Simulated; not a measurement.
NiPt:

```
Pt Ni
1.0
     2.70994    0.00000    0.00000
     0.00000    2.70994    0.00000
     0.00000    0.00000    3.57832
Pt Ni
1 1
Direct
  0.00000 0.00000 0.00000
  0.50000 0.50000 0.50000
```

The cell comes from a database or a generator and needn't be the stable form of this composition.

Program: an electronic-structure code. Alike in all runs: potentials or basis built-in PAW; cell as given; cutoff (eV) 420; smearing fermi-dirac 0.05 eV; the mesh is coarse, so values aren't converged.

Problem. Order these runs on this cell by their pressure, lowest first.
A. level PBEsol0; spin collinear, ferromagnetic start; k mesh 5 × 5 × 4
B. level PBE0; spin non-collinear, ferromagnetic start, SOC; k mesh 4 × 4 × 4
C. level HSE03; spin collinear, ferromagnetic start; k mesh 5 × 5 × 4; points for each segment of the path 4
D. level B3LYP; spin collinear, ferromagnetic start; k mesh 5 × 5 × 4

Solution. A (1.3 GPa), B (5.5 GPa), C (9.1 GPa), D (17.3 GPa).

Caveats: all runs use coarse meshes; the magnetic or orbital state may not be the lowest; the PAW data sets come from PBE, with cores solved anew for the run's functional, which leaves a small shift of forces and pressure; the thresholds are loose for stress; moments are unreliable in this version under spin-orbit coupling with a hybrid or U, so they aren't listed (some runs); so large a pressure means that the cell lies far from this level's equilibrium, or that cutoff or potentials fall short (some runs).

Wall-clock times with 2 atoms in the input: PBEsol0 single point, 48 s; HSE03 band structure, 51 s; B3LYP single point, 3.8 min; PBE0 single point with spin-orbit coupling, 7 min. They ran on one NVIDIA H100 GPU, with 2 threads of AMD EPYC 7R13 (Zen 3). Each time covers all that its run computed. The hosts were shared with other jobs. The program was a development build.
